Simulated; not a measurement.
Ti2Ag: what changed settings do

All trials start from this input:

```yaml
crystal:
  lattice:
    - [-1.47266412, 1.47266412, 5.91195787]
    - [1.47266412, -1.47266412, 5.91195787]
    - [1.47266412, 1.47266412, -5.91195787]
  atoms:
    - { symbol: Ti, position: [0.32848938, 0.32848938, 0.0] }
    - { symbol: Ti, position: [0.67151062, 0.67151062, 0.0] }
    - { symbol: Ag, position: [0.0, 0.0, 0.0] }
basis:
  ecutwfc: 420
kpoints:
  mp_grid: { grid: [8, 8, 8] }
hamiltonian:
  xc: pbe
scf:
  occupations: { method: gaussian, width: 0.1 }
output:
  forces: true
  stress: true
  eigenvalues: true
```

Command:

```bash
dft run input.yaml --threads 1 --pin off --max-ram 1331MiB --backend cpu --events-out ev --progress --plain --runs-dir out
```

The run converges in 6 SCF iterations on 59 irreducible k-points: pressure 1.89 GPa, largest force 0.052 eV/Å, no gap.

The inputs are trials, many of them unsound on purpose. Their numbers show the effect of the settings and aren't properties of the material. Each trial's input is given as a difference from the reference's; energies are extrapolated to zero smearing where there is one, and pressure is positive in compression. Charged cells sit in a uniform background, and their pressures hang on that convention.

Question: Trial 1:

```diff
 crystal:
   lattice:
-    - [-1.47266412, 1.47266412, 5.91195787]
-    - [1.47266412, -1.47266412, 5.91195787]
-    - [1.47266412, 1.47266412, -5.91195787]
+    - [-1.5473540722, 1.5473540722, 6.2117980337]
+    - [1.5473540722, -1.5473540722, 6.2117980337]
+    - [1.5473540722, 1.5473540722, -6.2117980337]
 basis:
-  ecutwfc: 420
+  ecutwfc: 480
 scf:
-  occupations: { method: gaussian, width: 0.1 }
+  occupations: { method: fixed }
+  max_iter: 100
```

How does this run end?

Answer: The program refuses the input:

```text
Error: inconsistent input (scf.occupations.method, magnetization): a σ = 0 step fill (method: fixed, or a smearing width below the step floor) cannot realise an odd electron count (43) without a locked total moment — the per-k integer fill puts the same N_el/2 bands in each spin channel …
```

Next try, with these keys changed back:

```diff
 scf:
-  occupations: { method: fixed }
+  occupations: { method: gaussian, width: 0.1 }
```

The run converges in 7 SCF iterations on 59 irreducible k-points: energy 95.8 meV per atom above the reference, pressure -11.34 GPa, largest force 0.372 eV/Å, no gap.

Question: Trial 2:

```diff
+total_charge: -0.5
 hamiltonian:
+  dispersion: d3bj
```

What happens?

Answer: The run converges in 9 SCF iterations on 59 irreducible k-points: pressure -11.03 GPa (with the neutralising background of the charged cell), largest force 0.136 eV/Å, no gap.

Question: Trial 3 (origin moved):

```diff
 crystal:
   atoms:
-    - { symbol: Ti, position: [0.32848938, 0.32848938, 0.0] }
-    - { symbol: Ti, position: [0.67151062, 0.67151062, 0.0] }
-    - { symbol: Ag, position: [0.0, 0.0, 0.0] }
+    - { symbol: Ti, position: [1.03148938, 1.02748938, 0.402] }
+    - { symbol: Ti, position: [1.37451062, 1.37051062, 0.402] }
+    - { symbol: Ag, position: [0.703, 0.699, 0.402] }
 basis:
-  ecutwfc: 420
+  precision: f64
 kpoints:
-  mp_grid: { grid: [8, 8, 8] }
+  mp_grid: { grid: [1, 4, 5] }
 scf:
-  occupations: { method: gaussian, width: 0.1 }
+  occupations: { method: cold, width: 0.063 }
+magnetization:
+  spin_polarized: true
+  initial_magnetization: 4.0
```

What does the program give?

Answer: The run converges in 17 SCF iterations on 11 irreducible k-points: energy 52.0 meV per atom above the reference, pressure 2.34 GPa, largest force 0.318 eV/Å, no gap, cell moment 0.00 μB. It warns that an atom started with the most moment that its open shells hold, not with the one typed; that the starting moments were lost; that the state wasn't tested for a lower one; that the mesh lowers the symmetry.

Question: Trial 4:

```diff
 kpoints:
-  mp_grid: { grid: [8, 8, 8] }
+  mp_grid: { grid: [2, 5, 1], shift: [0.45, 0.29, 0.84] }
 hamiltonian:
-  xc: pbe
+  xc: lda
```

What happens?

Answer: The run converges in 7 SCF iterations on 10 irreducible k-points: pressure -7.85 GPa, largest force 0.123 eV/Å, no gap. It warns that the mesh lowers the symmetry.

Question: Trial 5:

```diff
-basis:
-  ecutwfc: 420
+basis: {}
 kpoints:
-  mp_grid: { grid: [8, 8, 8] }
+  mp_grid: { grid: [4, 4, 4], shift: [0.5, 0.5, 0] }
+  band_path: { path: [[0, 0, 0], [0.5, 0, 0], [0.5, 0.5, 0.5]], npoints: 8 }
 hamiltonian:
+  pseudopotentials: { kind: nc }
 scf:
+  max_iter: 80
+  convergence: { dr2_threshold: "1e-4 eV" }
```

How does this run end?

Answer: The run converges in 10 SCF iterations on 15 irreducible k-points: at 1155 eV, the cutoff that these potentials take when none is typed, pressure 1.58 GPa, largest force 0.357 eV/Å, no gap. It warns that the SCF threshold is loose for the forces; that the SCF threshold is loose for the stress; that the mesh lowers the symmetry.

Question: Trial 6:

```diff
-basis:
-  ecutwfc: 420
+basis: {}
```

How does this run end?

Answer: The run converges in 6 SCF iterations on 59 irreducible k-points: the reference's energy to 0.01 meV per atom, pressure 1.89 GPa, largest force 0.052 eV/Å, no gap.

Question: Trial 7:

```diff
+total_charge: -0.1
 basis:
-  ecutwfc: 420
+  ecutwfc: 650
+  ecutrho_ratio: 2
 kpoints:
-  mp_grid: { grid: [8, 8, 8] }
+  mp_grid: { grid: [7, 3, 2] }
 hamiltonian:
-  xc: pbe
+  xc: pbesol
 scf:
-  occupations: { method: gaussian, width: 0.1 }
+  occupations: { method: fermi_dirac, width: "300 K" }
+  max_iter: 95
```

How does this run end?

Answer: The run converges in 7 SCF iterations on 22 irreducible k-points: pressure -4.69 GPa (with the neutralising background of the charged cell), largest force 0.205 eV/Å, no gap. It warns that the density cutoff lies under the recommended one; that the mesh lowers the symmetry.

Question: Trial 8:

```diff
 basis:
-  ecutwfc: 420
+  ecutwfc: 180
+  ecutrho_ratio: 6
 hamiltonian:
-  xc: pbe
+  xc: blyp
 scf:
+  max_iter: 94
+magnetization:
+  spin_polarized: true
+  per_species: { Xx: 2.0 }
```

What does the program give?

Answer: The program refuses the input:

```text
Error: YAML parse error: error: line 26 column 18: `Xx` is not an element symbol (H … Og, case-exact)
```

Next try, with these keys changed back:

```diff
-magnetization:
-  spin_polarized: true
-  per_species: { Xx: 2.0 }
```

The run converges in 9 SCF iterations on 59 irreducible k-points: pressure 6.22 GPa (unreliable at so low a cutoff), largest force 0.826 eV/Å (unreliable too), no gap. It warns that the cutoff lies under the recommended one, 420 eV for these potentials. Forces of BLYP on these PAW sets can be off by 10 %.

Question: Trial 9:

```diff
+total_charge: 0.25
 kpoints:
-  mp_grid: { grid: [8, 8, 8] }
+  mp_grid: { grid: [6, 7, 1], shift: [0.25, 0.25, 0.25] }
+accuracy: medium
```

What does the program give?

Answer: The run converges in 7 SCF iterations on 42 irreducible k-points: pressure 5.18 GPa (with the neutralising background of the charged cell), largest force 0.142 eV/Å, no gap. It warns that the mesh lowers the symmetry.

Question: Trial 10:

```diff
 kpoints:
-  mp_grid: { grid: [8, 8, 8] }
+  mp_grid: { grid: [4, 4, 4], shift: [0.5, 0.5, 0] }
```

What does the program give?

Answer: The run converges in 7 SCF iterations on 15 irreducible k-points: energy 7.32 meV per atom below the reference, pressure 1.55 GPa, largest force 0.360 eV/Å, no gap. It warns that the mesh lowers the symmetry.

Question: Trial 11:

```diff
 basis:
-  ecutwfc: 420
+  ecutwfc: high
 hamiltonian:
-  xc: pbe
+  xc: blyp
 scf:
+  max_iter: 62
```

How does this run end?

Answer: The program refuses the input:

```text
Error: YAML parse error: error: line 11 column 12: expected `<number> [<unit>]`, got `high`
```

Next try, with these keys changed back:

```diff
 basis:
-  ecutwfc: high
+  ecutwfc: 420
```

The run converges in 7 SCF iterations on 59 irreducible k-points: pressure 6.12 GPa, largest force 0.214 eV/Å, no gap.

Question: Trial 12 (atom left out):

```diff
 crystal:
   atoms:
-    - { symbol: Ti, position: [0.32848938, 0.32848938, 0.0] }
-basis:
-  ecutwfc: 420
+basis: {}
 kpoints:
-  mp_grid: { grid: [8, 8, 8] }
+  mp_grid: { grid: [2, 2, 2] }
 hamiltonian:
+  hubbard: { sites: [{ species: Ag, l: d, u_eff: 3.1 }] }
 scf:
+  mixing:
+    algorithm: anderson
+    beta: 0.18
+    ndim: 6
+    preconditioner: kerker
+    globalisation: backtrack
+  initial_density: { chi_scale: 0, normalization: atom }
+  max_iter: 66
```

What does the program give?

Answer: The run converges in 18 SCF iterations on 4 irreducible k-points: pressure -5.24 GPa, largest force 0.574 eV/Å, no gap. It warns that the count of filled bands differs between k-points. Under a U the state reached may not be the lowest.

Wall-clock times, where recorded: LDA single point (3 atoms), 2.1 s; PBE+U single point (2 atoms), 4 s; BLYP single point (2 runs, 3 atoms), 3.8 to 8.7 s each; PBE single point (7 runs, 3 atoms), 2.5 to 15 s each; PBEsol single point (3 atoms), 8.2 s; PBE+D3(BJ) single point (3 atoms), 9.7 s. They ran on one thread (processor not recorded). The times give a sense of scale, and aren't a controlled comparison. The program was a development build.
